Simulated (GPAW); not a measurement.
Crystal: Ag.

```
Ag
1.0
     0.00000    2.04275    2.04275
     2.04275    0.00000    2.04275
     2.04275    2.04275    0.00000
Ag
1
Direct
  0.00000 0.00000 0.00000
```

- Program: GPAW 26.7.0
- Task: relaxation of cell and atoms
- Functional: PBEsol
- Dispersion: D3(BJ)+ATM
- Potentials or basis: PAW data sets generated in the run's folder for this functional
- Cutoff: 600 eV
- Basis: pw
- k mesh: 11 × 11 × 11
- Occupations: fermi-dirac, width 0.05 eV
- Spin: no spin polarisation

At the start: pressure -6.9 GPa; volume 17.05 Å³/atom.

**Question.** Where does the relaxation end?

**Answer.** Over 4 steps the energy falls by 23.0 meV/atom and the volume is 16.07 Å³/atom (-5.7 %); space group Fm-3m (No. 225, to 0.05 Å).

The path:
| step | energy change (eV) | largest force (eV/Å) | pressure (GPa) | volume (Å³) |
| --- | --- | --- | --- | --- |
| 1 | 0.0000 | 0.0000 | -6.93 | 17.05 |
| 2 | -0.0178 | 0.0000 | -3.55 | 16.52 |
| 3 | -0.0231 | 0.0000 | 0.48 | 16.01 |
| 4 | -0.0230 | 0.0000 | -0.03 | 16.07 |

Final structure:
```yaml
crystal:
  lattice:
    - [0.00000, 2.00289, 2.00289]
    - [2.00289, 0.00000, 2.00289]
    - [2.00289, 2.00289, 0.00000]
  atoms:
    - { symbol: Ag, position: [0.00000, 0.00000, 0.00000] }
```

Caveat: the real-space grid changes only in steps as the cell moves; pairwise dispersion overbinds metals, which lowers pressure and volume.

Cost: the GPAW run behind this needed 38 s (wall time) on one thread of Intel Xeon Platinum 8488C (Sapphire Rapids). The host was shared, so the time is rough.
